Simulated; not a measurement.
Input of a run:

input.yaml

```yaml
crystal:
  lattice:
    - [0.0, 2.8304, 2.8304]
    - [2.8304, 0.0, 2.8304]
    - [2.8304, 2.8304, 0.0]
  atoms:
    - { symbol: As, position: [0.75, 0.75, 0.75] }
    - { symbol: Al, position: [0.0, 0.0, 0.0] }
kpoints:
  mp_grid: { grid: [6, 6, 6] }
scf:
  occupations: { method: fermi_dirac, width: 0.03 }
hamiltonian:
  xc: pbe
  pseudopotentials: { kind: all_electron, lapw: { basis_error: 0.002 } }
output:
  forces: true
  stress: true
  eigenvalues: true
```

Potentials or basis: all-electron LAPW, scalar-relativistic.

Launch:

```bash
$ dft run input.yaml --threads 1 --pin off --max-ram 3072MiB --backend cpu --events-out ev --progress --plain --runs-dir out
```

Question: Estimate the pressure.

Answer: 2.6 GPa.

Question: Estimate the band gap on the k mesh.

Answer: 1.44 eV, indirect (least direct gap 2.05 eV).

A k mesh can miss the band edges. As with any semilocal functional, this PBE gap is likely too small.

Run time: the PBE single point behind this (2 atoms in its input) needed 11 s (wall time) on one thread of Intel Xeon at 2.5 GHz (Skylake/Cascade Lake), with a peak memory of 0.26 GiB. The host was shared with other jobs. The program was a development build.
